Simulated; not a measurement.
**CaGaSiH: frozen-core PAW against all-electron methods**

```
CELL_PARAMETERS angstrom
4.09110 0.00000 0.00000
-2.04555 3.54300 0.00000
0.00000 0.00000 4.81043
ATOMIC_POSITIONS crystal
Ca 0.33333 0.66667 0.00000
Ga 0.00000 0.00000 0.55680
Si 0.66667 0.33333 0.43370
H 0.00000 0.00000 0.92500
```

Atom numbers follow the list: Ca1, Ga2, Si3, H4.

The cell is COD entry 4124017, as deposited and not checked against the literature; nothing was relaxed. The listed cell was then made from it by scaling, straining or moving an atom.

Levels of theory: DFT, PBEsol, PAW with the program's default frozen-core files, scalar-relativistic; DFT, PBEsol, all-electron PAW with datasets made for the crystal, scalar-relativistic; DFT, PBEsol, all-electron LAPW, scalar-relativistic.

For PAW: a Γ-centred 8×8×6 k mesh, Fermi–Dirac smearing of 0.02 eV, cutoff 420 eV, no spin polarisation; the PAW files were made with PBE, and the program remakes their frozen cores for this functional. The crystal-made all-electron datasets (AE datasets) take a cutoff of 340 eV at this cell. LAPW targets a basis error of 1 meV/atom. The runs share mesh, smearing and spin set-up. Plane-wave (PAW) pressures include the program's estimate of the Pulay term.

Stress and pressure are positive in compression.

```tsv
quantity	PAW	AE datasets	LAPW
pressure (GPa)	-2.67	-2.69	-2.69
stress xx (GPa)	-2.50	-2.51	-2.51
stress zz (GPa)	-3.03	-3.04	-3.04
force on Ca1, z (eV/Å)	-0.024	-0.023	-0.023
force on Ga2, z (eV/Å)	0.019	0.019	0.020
force on Si3, z (eV/Å)	0.049	0.048	0.048
force on H4, z (eV/Å)	-0.044	-0.045	-0.045
band gap (eV)	0.206	0.208	0.208
largest principal field gradient Vzz at Ca1 (10²¹ V/m²)	1.46	1.46	–
largest principal field gradient Vzz at Ga2 (10²¹ V/m²)	6.68	6.69	–
largest principal field gradient Vzz at Si3 (10²¹ V/m²)	-1.76	?	–
largest principal field gradient Vzz at H4 (10²¹ V/m²)	0.27	0.27	–
```

(1) What belongs in the row "largest principal field gradient Vzz at Si3 (10²¹ V/m²)", column "AE datasets"?

## Answers

(1) -1.81.

Run times: 3 timed runs behind this (inputs of 4 atoms) took 7 to 47 s of wall time each, on one thread of Intel Xeon Platinum 8488C (Sapphire Rapids). Launch command: `dft run input.yaml --threads 1 --pin off --max-ram 4096MiB --backend cpu --events-out ev --progress --plain --runs-dir out`. The hosts were shared with other jobs. The program was a development build.
